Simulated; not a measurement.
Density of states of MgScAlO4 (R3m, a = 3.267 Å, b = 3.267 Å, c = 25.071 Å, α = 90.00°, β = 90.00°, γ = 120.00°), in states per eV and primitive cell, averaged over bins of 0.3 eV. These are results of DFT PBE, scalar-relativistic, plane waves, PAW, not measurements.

Cutoff 420 eV; k points 12×12×12 on the computed 7-atom cell (Γ-centred); Gaussian smearing, width 0.02 eV; no spin polarisation.

The cell is relaxed at this level. The states (both spins) are summed by tetrahedra on a 18×18×18 mesh at the self-consistent density. Energies are bin centres; the table starts no lower than −8 eV and ends at 6 eV, or lower where the solved bands end.

The gap is 4.23 eV at this level, with the zero inside it.

```tsv
E − E_F (eV)	total	O 2p	Sc 3d	Al 3p	O 2s
-7.80	1.38	0.98	0.02	0.11	0.04
-7.50	2.43	1.75	0.03	0.19	0.07
-7.20	0.96	0.71	0.02	0.05	0.03
-6.90	0.98	0.73	0.02	0.09	0.03
-6.60	1.15	0.87	0.03	0.12	0.02
-6.30	1.63	1.26	0.08	0.18	0.02
-6.00	4.86	3.95	0.20	0.40	0.07
-5.70	4.67	3.95	0.13	0.32	0.04
-5.40	2.58	2.11	0.18	0.15	0.02
-5.10	5.48	4.47	0.45	0.15	0.05
-4.80	4.53	3.77	0.28	0.11	0.07
-4.50	5.08	4.26	0.37	0.11	0.08
-4.20	5.94	4.93	0.69	0.07	0.05
-3.90	5.60	4.72	0.62	0.04	0.05
-3.60	6.05	5.42	0.32	0.07	0.05
-3.30	6.91	6.38	0.26	0.04	0.04
-3.00	9.12	8.65	0.20	0.04	0.03
-2.70	3.51	3.33	0.09	0.01	0.01
-2.40	5.01	4.83	0.08	0.01	0.01
-2.10	2.11	2.06	0.02	0.00	0.00
-1.80	0.00	0.00	0.00	0.00	0.00
-1.50	0.00	0.00	0.00	0.00	0.00
-1.20	0.00	0.00	0.00	0.00	0.00
-0.90	0.00	0.00	0.00	0.00	0.00
-0.60	0.00	0.00	0.00	0.00	0.00
-0.30	0.00	0.00	0.00	0.00	0.00
0.00	0.00	0.00	0.00	0.00	0.00
0.30	0.00	0.00	0.00	0.00	0.00
0.60	0.00	0.00	0.00	0.00	0.00
0.90	0.00	0.00	0.00	0.00	0.00
1.20	0.00	0.00	0.00	0.00	0.00
1.50	0.00	0.00	0.00	0.00	0.00
1.80	0.00	0.00	0.00	0.00	0.00
2.10	0.01	0.00	0.00	0.00	0.00
2.40	1.93	0.20	1.54	0.01	0.04
2.70	5.25	0.40	4.47	0.03	0.08
3.00	2.16	0.18	1.69	0.04	0.08
3.30	6.15	0.69	5.03	0.07	0.09
3.60	5.37	0.32	4.67	0.10	0.10
3.90	1.04	0.08	0.59	0.13	0.10
4.20	1.03	0.12	0.25	0.21	0.17
4.50	2.58	0.29	0.77	0.44	0.34
4.80	3.13	0.32	1.10	0.67	0.33
5.10	3.96	0.44	2.07	0.52	0.34
5.40	5.65	1.05	3.42	0.49	0.21
5.70	2.63	0.52	1.08	0.50	0.10
```

The columns after the total are the main Löwdin projections on the occupied valence shells of the potentials; 4 others are left out. The rest of the total lies in those, in shells that are empty in the free atom, which aren't projected, and between the atoms.

Whether MgScAlO4 exists in this form wasn't checked.

Cost: 1 run of about 4.7 core-minutes, on Arm Neoverse V1 (shared hosts).